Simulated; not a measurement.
CaPb$_{3}$ under strain

All numbers below come from an electronic-structure code, DFT PBEsol, scalar-relativistic, plane waves, PAW. Run with 420 eV cutoff, 12×12×12 k-mesh, Gaussian smearing of 0.10 eV, no spin polarisation.

Starting point, cell and atoms relaxed:

```yaml
crystal:
  lattice:
    - [4.86150, 0.00000, 0.00000]
    - [0.00000, 4.86150, 0.00000]
    - [0.00000, 0.00000, 4.86150]
  atoms:
    - { symbol: Ca, position: [0.00000, 0.00000, 0.00000] }
    - { symbol: Pb, position: [0.00000, 0.50000, 0.50000] }
    - { symbol: Pb, position: [0.50000, 0.00000, 0.50000] }
    - { symbol: Pb, position: [0.50000, 0.50000, 0.00000] }
```

Deformation: shear that moves c along a by the strain times its height over the a-b plane, the cell held and the atoms relaxed, all within the symmetry that the strain leaves. Energies are extrapolated to zero smearing. Stress is positive in compression, on the Cartesian axes of the cell above.

Spin–orbit coupling is left out, which can shift energies with elements as heavy as these.

```csv
strain (%),ΔE (meV/atom),a (Å),b (Å),c (Å),σxx (GPa),σyy (GPa),σzz (GPa),σyz (GPa),σxz (GPa),σxy (GPa)
+0.0,0.0,4.862,4.862,4.862,0.01,0.01,0.01,0.00,0.00,0.00
+2.0,0.9,4.862,4.862,4.862,0.03,-0.01,0.05,0.00,-0.52,0.00
+4.0,3.8,4.862,4.862,4.865,0.09,-0.02,0.15,0.00,-1.02,0.00
+6.0,8.3,4.862,4.862,4.870,0.19,-0.04,0.31,0.00,-1.44,0.00
+8.0,14.2,4.862,4.862,4.877,0.35,-0.11,0.57,0.00,-1.92,0.00
+12.0,31.9,4.862,4.862,4.896,0.77,-0.32,1.34,0.00,-2.94,0.00
```

Cost: 6 runs of about 7.2 core-minutes in all, on Arm Neoverse V2 (shared hosts).